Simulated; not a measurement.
Write the native input for the program that does the following.

- Task: single point
- Functional: PBE
- Potentials or basis: built-in PAW
- Cutoff: 420 eV (not typed: the program's choice for these potentials)
- k mesh: 9 × 9 × 7
- Occupations: gaussian, width 0.028 eV
- Spin: no spin polarisation

The system is NbRh.

```
Rh Nb
1.0
     2.84200    0.00000    0.00000
     0.00000    2.84200    0.00000
     0.00000    0.00000    3.80900
Rh Nb
1 1
Direct
  0.50000 0.50000 0.50000
  0.00000 0.00000 0.00000
```

The input as run:

input.yaml

```yaml
crystal:
  lattice:
    - [2.842, 0.0, 0.0]
    - [0.0, 2.842, 0.0]
    - [0.0, 0.0, 3.809]
  atoms:
    - { symbol: Rh, position: [0.5, 0.5, 0.5] }
    - { symbol: Nb, position: [0.0, 0.0, 0.0] }
hamiltonian:
  xc: pbe
  pseudopotentials: { kind: paw }
kpoints:
  mp_grid: { grid: [9, 9, 7] }
scf:
  occupations: { method: gaussian, width: 0.028 }
output:
  forces: true
  stress: true
  eigenvalues: true
  write_density: true
  write_potential: true
  elf: true
  volumetric_format: npy
```

Potentials or basis: built-in PAW.

The run is started by

```bash
$ dft run input.yaml --threads 2 --pin off --max-ram 5632MiB --backend cpu --events-out ev --progress --plain --runs-dir out
```

It gave:

```json
{"Pressure": "7.2 GPa", "Band gap on the k mesh": "none (metal or under the smearing width)"}
```

Run time: 1 s on 2 threads of Arm Neoverse V2, on a shared host, peak memory 0.32 GiB.
